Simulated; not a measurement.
The system is TiO2.

```xyz
9
Lattice="2.9683 0.0000 0.0000 0.0002 4.7076 0.0000 1.4836 0.2424 7.0835" Properties=species:S:1:pos:R:3 pbc="T T T"
Ti    0.0111    0.0020    0.0050
Ti    1.4933    2.3377    2.2452
Ti    2.9797    2.6161    4.8486
O     1.4969    0.9041    0.9105
O     2.9795    1.5111    3.2009
O     1.4967    1.6498    5.7110
O     2.9804    3.3042    1.3825
O     1.4963    3.4427    3.8925
O     2.9811    4.0496    6.1826
```

The cell comes from a database or a generator and needn't be the stable form of this composition.

Base run:

| Quantity | Value |
| --- | --- |
| Program | unnamed code |
| Functional | r2SCAN |
| Potentials or basis | all-electron LAPW, scalar-relativistic |
| Cutoff | 379 eV (chosen from the basis error) |
| Basis error allowed | 0.002 eV/atom |
| k mesh | 9 × 6 × 4 |
| Occupations | fermi-dirac, width 0.05 eV |
| Spin | no spin polarisation |

Its results: band gap on the k mesh 2.61 eV, indirect (least direct gap 2.67 eV); pressure -1.3 GPa; largest force 0.150 eV/Å.

Question: After a change of settings the same cell gave: band gap on the k mesh 2.18 eV, indirect (least direct gap 2.24 eV); pressure -8.5 GPa; largest force 0.490 eV/Å. Which change was it?
A. functional from r2SCAN to PBEsol
B. functional from r2SCAN to PBE; basis error allowed from 0.002 eV/atom to 0.001 eV/atom
C. functional from r2SCAN to LDA

Answer: C.

r2SCAN gives the wider gap, since meta-GGAs in the generalised Kohn-Sham scheme recover part of the derivative discontinuity.

Wall-clock times with 9 atoms in the input: r2SCAN band structure, 99 s; PBEsol band structure, 1.8 min; LDA band structure, 1.8 min; PBE single point, 2 min. They ran on 8 threads of Intel Xeon Platinum 8259CL (Skylake/Cascade Lake) or Intel Xeon Platinum 8488C (Sapphire Rapids). The times give a sense of scale, and aren't a controlled comparison. The hosts were shared with other jobs. The program was a development build.
